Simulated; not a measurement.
## MnAu under changes of volume

One of the cells (16.503 Å³/atom); the others are scaled copies at fixed shape and fractional positions:

```xyz
2
Lattice="3.2078 0.0000 0.0000 0.0000 3.2078 0.0000 0.0000 0.0000 3.2078" Properties=species:S:1:pos:R:3 pbc="T T T"
Au    0.0000    0.0000    0.0000
Mn    1.6039    1.6039    1.6039
```

The cell comes from a database or a generator and needn't be the stable form of this composition.

| Property | Result |
| --- | --- |
| Program | unnamed code |
| Functional | PBE |
| Potentials or basis | built-in PAW |
| Cutoff | 420 eV (not typed: the program's choice for these potentials) |
| k mesh | 8 × 8 × 8 |
| Occupations | fermi-dirac, width 0.05 eV |
| Spin | collinear spin, ferromagnetic start |
| Starting moments | [0.0, 4.0] μB |

```tsv
volume (Å³/atom)	energy over the lowest point (meV/atom)	pressure (GPa)	moment (μB per cell)
15.513	26.22	8.6	3.91
15.843	11.83	5.5	3.95
16.173	3.40	2.9	4.00
16.503	0.00	0.6	4.06
16.834	0.93	-1.5	4.11
17.164	?	?	?
17.494	14.52	-5.1	4.20
```

What does the run at 17.164 Å³/atom give?

Energy over the lowest point 5.89 meV/atom; pressure -3.3 GPa; moment 4.16 μB per cell.

Worked out: A Birch-Murnaghan fit of order 3 (a polynomial in V^(-2/3)) to the other rows has its minimum at 16.59 Å³/atom with B0 = V·E''(V) = 106 GPa and B' = 5.3. It gives 6.01 meV/atom at 17.164 Å³/atom, against the run's 5.89, and -dE/dV = -3.3 GPa, against -3.3. A straight line through the other rows of the moment, of slope 0.15 μB per Å³/atom, gives 4.15 μB, against the run's 4.16.

Energies are extrapolated to zero smearing.

Cost: 7 timed runs behind this (PBE single point; inputs of 2 atoms) took 2.5 to 3.1 s of wall time each (median 2.6 s), on 2 threads of Arm Neoverse V1. Launch command: `dft run input.yaml --threads 2 --pin off --max-ram 5120MiB --backend cpu --events-out ev --progress --plain --runs-dir out`. The hosts were shared with other jobs. The program was a development build.
